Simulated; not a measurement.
# SiC: N on a C site

These are results of DFT PBE, scalar-relativistic, plane waves, PAW, not measurements. Settings: 420 eV cutoff, 2×2×2 k-mesh, shifted by half a step, Gaussian smearing of 0.01 eV, collinear spin in charge 0 alone.

Host crystal, relaxed:

```
Si C
1.0
     0.00000    2.18986    2.18986
     2.18986    0.00000    2.18986
     2.18986    2.18986    0.00000
Si C
1 1
Direct
  0.75000 0.75000 0.75000
  0.00000 0.00000 0.00000
```

Supercell of 32 atoms, rows in host cell vectors: -1 3 -1; -1 -1 3; 3 -1 -1. Atoms relax at the host's cell from a start displaced at random by 0.06 Å near the defect, so other minima may exist. The cell is small, so energies carry finite-size errors of tenths of an eV. The host's Kohn–Sham gap is 1.37 eV. Atoms are taken from and returned to the elements' standard states. Charged cells are corrected for image charges with the computed static dielectric tensor (mean 10.4) and aligned with the host's potential at far atoms (alignment terms reach 0.05 eV; the program doubts the alignment in some charges, where it is up to 0.05 eV). No band-filling term is added, and the Fermi level counts from the host's valence band top.

Defect: N on a C site at (0.000, 0.000, 0.000) of the host cell.

Q: What is the formation energy of the neutral defect?

A: -0.36 eV.

Q: Does the neutral defect carry a moment, and how do its surroundings relax?

A: It changes the cell's moment by 0.50 μB (a fraction, from partly filled bands). The nearest neighbours before are 4 Si at 1.90 Å; after relaxation the atoms near the site are 4 Si at 1.92 Å; the largest move is 0.03 Å.

Q: Charges +1, 0 were computed. Which is stable where in the gap?

A: Among the charges computed the stable one is +1 at the valence band top and stays so across the gap. In charge 0 the extra carrier would gain by moving to a band edge of the host, so it isn't bound in the gap. In charge 0 the cell has partly filled bands: a level of the defect may be part filled, the carrier may sit in the host's bands, or levels may cross between the k points, so transitions that involve it are doubtful. Levels between neighbouring charges: (+1/0) 1.77 eV.

Cost: 3 runs of about 9.7 core-minutes in all, on AMD EPYC (Zen 3) (shared hosts).